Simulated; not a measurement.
SrZn2As2 (P-3m1) from a database structure, relaxed with r2SCAN in a plane-wave code. The symmetry is P-3m1 (No. 164, trigonal); a = 4.216 Å, c = 7.267 Å in the conventional setting, 22.37 Å³ an atom. Around Sr lie 6 As at 3.14 Å; around Zn lie 4 As at 2.54–2.59 Å; around As lie 4 Zn at 2.54–2.59 Å and 3 Sr at 3.14 Å.

The axes x, y and z are those of this cell:
```
Sr Zn As
1.0
     4.21565    0.00000    0.00000
    -2.10782    3.65086    0.00000
     0.00000    0.00000    7.26710
Sr Zn As
1 2 2
Direct
  0.00000 0.00000 0.00000
  0.66667 0.33333 0.37158
  0.33333 0.66667 0.62842
  0.66667 0.33333 0.72790
  0.33333 0.66667 0.27210
```

Unstrained: The PBE gap is indirect, 0.321 eV (Γ to Γ–A (0.20 of the way from Γ)), below the direct gap of 0.328 eV at Γ. Least and direct gap differ so little that the kind isn't settled. The r2SCAN gap is indirect, 0.717 eV (Γ to Γ–A (0.20 of the way from Γ)), below the direct gap of 0.720 eV at Γ. Least and direct gap differ so little that the kind isn't settled. The HSE06 gap is indirect, 1.144 eV (Γ to Γ–A (0.20 of the way from Γ)), below the direct gap of 1.148 eV at Γ. Least and direct gap differ so little that the kind isn't settled. Meshes: PBE 12×12×4, r2SCAN 12×12×4, HSE06 6×6×2. Strains are changes of length per length. After each strain the atoms were relaxed again with r2SCAN in this cell and within any symmetry left, so distortions that break it or need a larger cell weren't tested; points keep the names that they have in the unstrained zone. No spin polarisation and no zero-point or thermal motion.

**Question.** Estimate what isotropic +3.98 % on every length does to the gap.

**Answer.** PBE: the gap goes from 0.321 to 0.043 eV (-0.278 eV); the edges go from Γ → Γ–A (0.20) to Γ → Γ–A (0.34); so small a gap is at the limit of these settings; with r2SCAN the top three valence levels at Γ, grouped 2+1 from the top over 147 meV, become 2+1 over 221 meV. r2SCAN: the gap goes from 0.717 to 0.418 eV (-0.299 eV); the edges go from Γ → Γ–A (0.20) to Γ → Γ–A (0.34). HSE06: the gap goes from 1.144 to 0.801 eV (-0.343 eV); the edges go from Γ → Γ–A (0.20) to Γ → Γ–A (0.34). The r2SCAN energy rises by 53.9 meV an atom.

**Question.** Apply isotropic -2.97 % on every length. How far does the gap move, against the unstrained cell?

**Answer.** PBE: the gap goes from 0.321 to 0.577 eV (+0.256 eV); least and direct gap lie within 0.04 eV, so its kind isn't settled; with r2SCAN the top three valence levels at Γ, grouped 2+1 from the top over 147 meV, become 2+1 over 170 meV. r2SCAN: the gap goes from 0.717 to 0.935 eV (+0.218 eV); the edges go from Γ → Γ–A (0.20) to Γ → M. HSE06: the gap goes from 1.144 to 1.222 eV (+0.078 eV); the edges go from Γ → Γ–A (0.20) to Γ → M. The r2SCAN energy rises by 37.7 meV an atom.

**Question.** Estimate what biaxial +5.17 % in x and y, z held does to the gap.

**Answer.** PBE: gap 0.32 before, none (overlap 0.04) after (eV); it has closed; with r2SCAN the top three valence levels at Γ, grouped 2+1 from the top over 147 meV, become 2+1 over 242 meV. r2SCAN: the gap goes from 0.717 to 0.307 eV (-0.410 eV); the edges go from Γ → Γ–A (0.20) to Γ → Γ–A (0.44). HSE06: the gap goes from 1.144 to 0.680 eV (-0.464 eV); the edges go from Γ → Γ–A (0.20) to Γ → Γ–A (0.44). The r2SCAN energy rises by 50.5 meV an atom.

The runs are scalar-relativistic, without spin-orbit coupling.

Where an edge lies off the special points, it is a point of the mesh or the k point where a search put PBE's edge or least direct gap, reused for the other functionals, whose own edges may lie a little apart.

The meshes of the hybrids are coarse, so their gaps aren't converged to the digits shown.

The splittings at Γ are without spin-orbit coupling, which is tenths of an eV in such compounds, regroups them and changes the shifts of the gap.

Wall-clock times with 5 atoms in the input: PBE single point (4 runs), 5.7 to 9.4 s each; r2SCAN single point (4 runs), 15 to 18 s each; HSE06 single point (4 runs), 76 s to 1.9 min each. They ran on 4 threads of Arm Neoverse V1. Launch command: `dft run input.yaml --threads 4 --pin off --max-ram 4608MiB --backend cpu --events-out ev --progress --plain --runs-dir out`. The times give a sense of scale, and aren't a controlled comparison. The hosts were shared, and the program was a development build.
